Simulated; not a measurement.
The system is NbPd2.

```xyz
3
Lattice="-1.4176 1.9723 4.2205 1.4176 -1.9723 4.2205 1.4176 1.9723 -4.2205" Properties=species:S:1:pos:R:3 pbc="T T T"
Pd    0.0000    0.0000    2.8144
Pd    0.0000    0.0000    5.6265
Nb    0.0000    0.0000    0.0000
```

The cell comes from a database or a generator and needn't be the stable form of this composition.

* Program: an electronic-structure code
* Task: relaxation of cell and atoms
* Functional: BLYP
* Potentials or basis: built-in PAW
* Cutoff: 420 eV (not typed: the program's choice for these potentials)
* k mesh: 11 × 11 × 11
* Occupations: fermi-dirac, width 0.05 eV
* Spin: no spin polarisation

At the start: volume 15.73 Å³/atom.

Task: How do energy, volume and symmetry change on relaxing?

Result: It ends after 6 steps and the volume is 16.71 Å³/atom (+6.2 %); space group Immm (No. 71, to 0.05 Å).

Step by step:
```tsv
step	energy change (eV)	largest force (eV/Å)	volume (Å³)
1	0.0000	0.0691	47.20
2	-0.0979	0.0177	50.42
3	-0.0991	0.0015	50.11
4	-0.0991	0.0007	50.11
5	-0.0992	0.0022	50.13
6	-0.1000	0.0023	50.13
```

Final structure:
```
Pd Nb
1.0
    -1.45225    2.00554    4.30268
     1.45225   -2.00554    4.30268
     1.45225    2.00554   -4.30268
Pd Nb
2 1
Direct
  0.33463 0.33463 0.00000
  0.66537 0.66537 0.00000
  0.00000 0.00000 0.00000
```

Caveat: the plane-wave basis is chosen anew once the cell has moved, so the energies of steps on either side of that aren't comparable; the PAW data sets come from PBE, with cores solved anew for the run's functional, which leaves a small shift of forces and pressure.

Timing: the BLYP cell relaxation behind this (3 atoms in its input) needed 56 s of wall time on 2 threads of Arm Neoverse V2, with a peak memory of 0.55 GiB. Launch command: `dft run input.yaml --threads 2 --pin off --max-ram 5632MiB --backend cpu --events-out ev --progress --plain --runs-dir out`. The host was shared with other jobs. The program was a development build.
